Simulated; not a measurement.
# Ga on an Al site in AlN, calculated

Level of theory: PBE, no spin polarisation, scalar-relativistic; plane waves to 420 eV (PAW set soft_2), k-mesh 2×2×2 shifted by half a step.

The relaxed host crystal (Kohn–Sham gap 4.03 eV):

```yaml
crystal:
  lattice:
    - [3.13020, 0.00000, 0.00000]
    - [-1.56510, 2.71084, 0.00000]
    - [0.00000, 0.00000, 5.01802]
  atoms:
    - { symbol: Al, position: [0.66667, 0.33333, 0.49923] }
    - { symbol: Al, position: [0.33333, 0.66667, 0.99923] }
    - { symbol: N, position: [0.66667, 0.33333, 0.88077] }
    - { symbol: N, position: [0.33333, 0.66667, 0.38077] }
```

Supercell of 36 atoms, rows of the matrix [[-2,-1,1],[1,-1,1],[1,2,1]] times the cell vectors; Ga on an Al site at (0.667, 0.333, 0.499) in fractions of the cell above. Atoms are relaxed at the host's cell.

Problem. How does the lattice relax around the defect, and where do the electrons go?

Solution. Distances from the Ga atom (Å), by shell of the perfect crystal:

```
shell  perfect crystal  relaxed, charge 0
  4 N             1.91               1.96
 6 Al             3.09               3.11
  1 N             3.10               3.11
 6 Al             3.13               3.14
```

```tsv
charge	gap of the cell on the mesh (eV)	carriers
0	5.08	none in the bands
```

On this mesh the host's own supercell has a gap of 5.22 eV.

Formation energy of the neutral defect: 1.91 eV, taking atoms from and to the elements' standard states (no corrections for gases), so it belongs to those chemical potentials alone.

Caveats: semilocal functionals make gaps too small, which shifts levels too; small supercell, so energies and levels can be off by tenths of an eV; the atoms kept the symmetry of the start, so a distorted state could lie lower.

Gallium fits into the aluminium site with little disturbance. The four nearest Ga–N distances grow from 1.91 to 1.96 Å, while the outer shells barely move, so the misfit is taken up mainly by the first shell and by bond bending beyond it. The mismatch is small because the filled 3d shell screens the nuclear charge poorly, keeping Ga³⁺ only slightly larger than Al³⁺.

Both metals supply three valence electrons to the bonds with nitrogen, so the substitution is isovalent and leaves no carriers in the neutral cell. The slightly smaller gap on the mesh probably reflects the deeper Ga 4s level, which lowers conduction states of cation s character, as in AlGaN alloys.

The formation energy of 1.91 eV probably comes mostly from exchanging strong Al–N bonds for weaker Ga–N bonds, with metallic Al and Ga as the reference, rather than from strain. It is therefore no sign of poor solubility: measured against GaN as the gallium source, the cost should be far smaller, in keeping with the known miscibility of the two nitrides.

Run times: 4 of the runs behind this (inputs of 4 to 36 atoms) took 1.1 to 12 s of wall time each, on 8 threads of Arm Neoverse V1. Of these: PBE cell relaxation (4 atoms), 1.7 s; PBE single point (36 atoms), 2.3 s; PBE relaxation (36 atoms), 12 s. Launch command: `dft run input.yaml --threads 8 --pin off --max-ram 16384MiB --backend cpu --events-out ev --progress --plain --runs-dir out`. The times give a sense of scale, and aren't a controlled comparison. The machines were shared, and the program was a development build.
